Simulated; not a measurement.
**NaYS2: electron density at the nuclei under pressure**

```
CELL_PARAMETERS angstrom
1.98020 1.14327 6.62233
-1.98020 1.14327 6.62233
0.00000 -2.28654 6.62233
ATOMIC_POSITIONS crystal
Na 0.00000 0.00000 0.00000
Y 0.50000 0.50000 0.50000
S 0.24260 0.24260 0.24260
S 0.75740 0.75740 0.75740
```

Atom numbers follow the list: Na1, Y2, S3, S4.

The geometry is COD entry 2019542, unchecked; take it as a test cell.

Computed with DFT, LDA, all-electron PAW with datasets made for the crystal, scalar-relativistic.

The runs use a Γ-centred 9×9×9 k mesh, Fermi–Dirac smearing of 0.03 eV, cutoff 220 eV (chosen by the program for this cell), no spin polarisation.

The contact density is the mean electron density over the nuclear volume; its changes follow the s electrons' response to bonding and compression. Changes below are taken from the unscaled cell, where it is 5839.44 e/Å³ at Na1, 441986 e/Å³ at Y2, 19619.4 e/Å³ at S3.

The datasets are made afresh for each cell, so very small changes are uncertain.

(1) Does compression raise or lower the contact density at S3?

(2) Tabulate the changes with volume.

Answers

(1) It lowers it, by 0.58 e/Å³ over the whole range.

(2) 
```csv
V/V(cell),P (GPa),Δρ(0) Na1 (e/Å³),Δρ(0) Y2 (e/Å³),Δρ(0) S3 (e/Å³)
0.9400,0.9,0.14,0.39,-0.35
0.9800,-1.9,0.04,0.11,-0.12
1.0000,-3.1,0.00,0.00,0.00
1.0100,-3.7,-0.02,-0.06,0.06
1.0400,-5.2,-0.09,-0.36,0.23
```

Run times: 5 timed runs behind this (inputs of 4 atoms) took 11 to 18 s of wall time each (median 13 s), on one thread of Intel Xeon 6975P-C (Granite Rapids). Launch command: `dft run input.yaml --threads 1 --pin off --max-ram 4096MiB --backend cpu --events-out ev --progress --plain --runs-dir out`. The hosts were shared, so the times are rough. The program was a development build.
